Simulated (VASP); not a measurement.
Runs of VASP 6.6.1 on TaF3. Symmetry: Pm-3m, No. 221, cubic system. The conventional cell has a = 3.901 Å, b = 3.901 Å, c = 3.901 Å, α = 90.00°, β = 90.00°, γ = 90.00°. Around Ta (site symmetry m-3m) lie 6 F at 1.95 Å. F (site symmetry 4/mmm) is surrounded by 2 Ta at 1.95 Å. 

```tsv
level	gap on the mesh (eV)	pressure (GPa)	relaxed volume (Å³/atom)
optB86b-vdW	none	0.0	17.29
rev-vdW-DF2	none	0.0	17.32
vdW-DF-cx	none	0.0	17.18
optPBE-vdW	none	0.0	(a)
vdW-DF	none	0.0	(b)
BEEF-vdW	none	0.0	17.87
optB88-vdW	none	0.0	17.43
vdW-DF2	none	-0.1	18.38
```

Alike in all rows: task relaxation of cell and atoms; potentials or basis VASP PAW PBE potentials, release 64 (Ta_pv, F); no spin polarisation; cell relaxed; k mesh 7 × 7 × 7; cutoff (eV) 600; smearing fermi-dirac 0.05 eV.

Q: Fill in the values left out.

A: (a) 17.68; (b) 18.13.

Caveats: the volume moved by over 15 % at a fixed basis, so the end points are rough; the PAW data sets were made with another functional, which shifts forces and pressure a little; the volume moved by +16 % from the deposited cell, more than functionals usually miss (some runs); the volume moved by +17 % from the deposited cell, more than functionals usually miss (some runs); the volume moved by +19 % from the deposited cell, more than functionals usually miss (some runs); the volume moved by +22 % from the deposited cell, more than functionals usually miss (some runs); the volume moved by +20 % from the deposited cell, more than functionals usually miss (some runs).

A k mesh can miss the band edges, and the runs leave out spin-orbit coupling on Ta.

A gap of «none» marks a metal or a gap under the smearing width.

Runs at the PBE level aren't shown here.

Cost: 8 timed runs behind this (inputs of 4 atoms) took 3 to 4.7 min of wall time each (median 3.9 min), on one MPI rank of Intel Xeon Platinum 8488C (Sapphire Rapids). Among them: optB88-vdW cell relaxation, 3 min; vdW-DF2 cell relaxation, 3.3 min; optPBE-vdW cell relaxation, 3.8 min; vdW-DF-cx cell relaxation, 3.9 min; BEEF-vdW cell relaxation, 4.3 min; vdW-DF cell relaxation, 4.7 min. Launch command: `mpirun -np 1 vasp_std > vasp.out`. Each time covers all that its run computed. The hosts were shared, so the times are rough.
